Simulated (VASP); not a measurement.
# CdTe: relaxation of cell and atoms with LDA

Crystal: CdTe.

```
Cd Te
1.0
     4.63327    0.00000    0.00000
    -2.31663    4.01253    0.00000
     0.00000    0.00000    7.60243
Cd Te
2 2
Direct
  0.33333 0.66667 0.00036
  0.66667 0.33333 0.50036
  0.33333 0.66667 0.37464
  0.66667 0.33333 0.87464
```

Measurements of this composition are mostly on another form, of space group No. 216.

```
Program                : VASP 6.6.1
Task                   : relaxation of cell and atoms
Functional             : LDA
Potentials or basis    : VASP PAW LDA potentials, release 64 (Cd, Te)
Cutoff                 : 350 eV
k mesh                 : 9 × 9 × 4
Occupations            : gaussian, width 0.02 eV
Spin                   : no spin polarisation
Further INCAR settings : ALGO = Normal; EDIFF = 1e-07; IBRION = 2; EDIFFG = -0.002; NSW = 80; ISIF = 3
```

* Relaxed volume: 32.83 Å³/atom
* Relaxed cell: a = 4.520 Å, b = 4.520 Å, c = 7.422 Å, α = 90.00°, β = 90.00°, γ = 120.00°
* Space group after relaxing (to 0.05 Å): P6_3mc (No. 186)
* Energy gained by relaxing: 23.8 meV/atom
* Ionic steps: 9
* Pressure after relaxing: 0.0 GPa
* Band gap on the k mesh: 0.70 eV, direct

The path:
| step | energy change (eV) | largest force (eV/Å) | pressure (GPa) | volume (Å³) |
| --- | --- | --- | --- | --- |
| 1 | 0.0000 | 0.0080 | -2.84 | 141.34 |
| 2 | -0.0880 | 0.0082 | 0.94 | 128.90 |
| 3 | -0.0951 | 0.0048 | 0.00 | 131.37 |
| 4 | -0.0951 | 0.0045 | -0.05 | 131.56 |
| 5 | -0.0951 | 0.0035 | -0.07 | 131.56 |
| 6 | -0.0951 | 0.0003 | -0.06 | 131.55 |
| 7 | -0.0951 | 0.0004 | -0.05 | 131.53 |
| 8 | -0.0951 | 0.0008 | -0.04 | 131.46 |
| 9 | -0.0951 | 0.0014 | 0.00 | 131.34 |

Final structure:
```cif
data_structure
_symmetry_space_group_name_H-M 'P 1'
_symmetry_Int_Tables_number 1
_cell_length_a 4.5203
_cell_length_b 4.5203
_cell_length_c 7.4219
_cell_angle_alpha 90.000
_cell_angle_beta 90.000
_cell_angle_gamma 120.000
_cell_volume 131.34
loop_
_atom_site_label
_atom_site_type_symbol
_atom_site_fract_x
_atom_site_fract_y
_atom_site_fract_z
_atom_site_occupancy
Cd1 Cd 0.33333 0.66667 0.00045 1
Cd2 Cd 0.66667 0.33333 0.50045 1
Te1 Te 0.33333 0.66667 0.37455 1
Te2 Te 0.66667 0.33333 0.87455 1
```

Levels at points of the mesh, in eV from the valence-band top:
```csv
k point,band 15,band 16,band 17,band 18,band 19,band 20,band 21,band 22
"(0.00, 0.00, 0.00)",-0.87,-0.09,0.00,0.00,0.70,1.52,4.40,4.40
"(0.00, 0.00, 0.50)",-0.47,-0.47,-0.47,-0.47,1.94,1.94,4.87,4.87
```

Wall time 3.5 min on 1 thread of Intel(R) Xeon(R) Platinum 8259CL CPU @ 2.50GHz (Skylake/Cascade Lake) (shared host), peak memory 0.2 GiB.

Caveat: spin-orbit coupling is left out, which moves the levels of the heavy elements. Expect the measured gap to be larger: semilocal functionals such as LDA lack the derivative discontinuity.
